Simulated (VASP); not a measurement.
The system is LaO.

```
La O
1.0
     0.00000    2.57106    2.57106
     2.57106    0.00000    2.57106
     2.57106    2.57106    0.00000
La O
1 1
Cartesian
  0.0000 0.0000 0.0000
  2.5711 2.5711 2.5711
```

The cell comes from a database or a generator and needn't be the stable form of this composition.

| Quantity | Value |
| --- | --- |
| Program | VASP 6.6.1 |
| Task | single point |
| Functional | PBE |
| Potentials or basis | VASP PAW PBE potentials, release 64 (La, O) |
| Cutoff | 520 eV |
| k mesh | 9 × 9 × 9 |
| Occupations | fermi-dirac, width 0.05 eV |
| Spin | no spin polarisation |

On this cell: pressure 1.2 GPa; largest force zero by symmetry; band gap on the k mesh none (metal or under the smearing width).

The same run follows on a disturbed copy (atoms moved at random, drawn with an rms of 0.05 Å):

```
La O
1.0
     0.00000    2.57106    2.57106
     2.57106    0.00000    2.57106
     2.57106    2.57106    0.00000
La O
1 1
Cartesian
  -0.0031 -0.0188 -0.0539
  2.5778 2.5940 2.5618
```

Q: What does the disturbed cell give?

A: The energy (extrapolated to zero smearing) moves by +5.5 meV/atom; pressure 1.4 GPa; largest force 0.357 eV/Å; band gap on the k mesh none (metal or under the smearing width).

Forces on the atoms (eV/Å):
```
La   0.057  0.240  0.257
O   -0.057 -0.240 -0.257
```

Stress tensor (GPa, compression positive):
```
 1.34 -0.01 -0.01
-0.01  1.43 -0.03
-0.01 -0.03  1.45
```

Caveats: an odd number of electrons without spin polarisation forces a metal; a magnetic or distorted state may lie lower.

Cost: of two timed runs behind this (PBE single point; inputs of 2 atoms), the shorter needed 53 s of wall time and the longer 5.3 min, on one MPI rank of Intel Xeon Platinum 8375C (Ice Lake). Launch command: `mpirun -np 1 vasp_std > vasp.out`. The hosts were shared, so the times are rough.
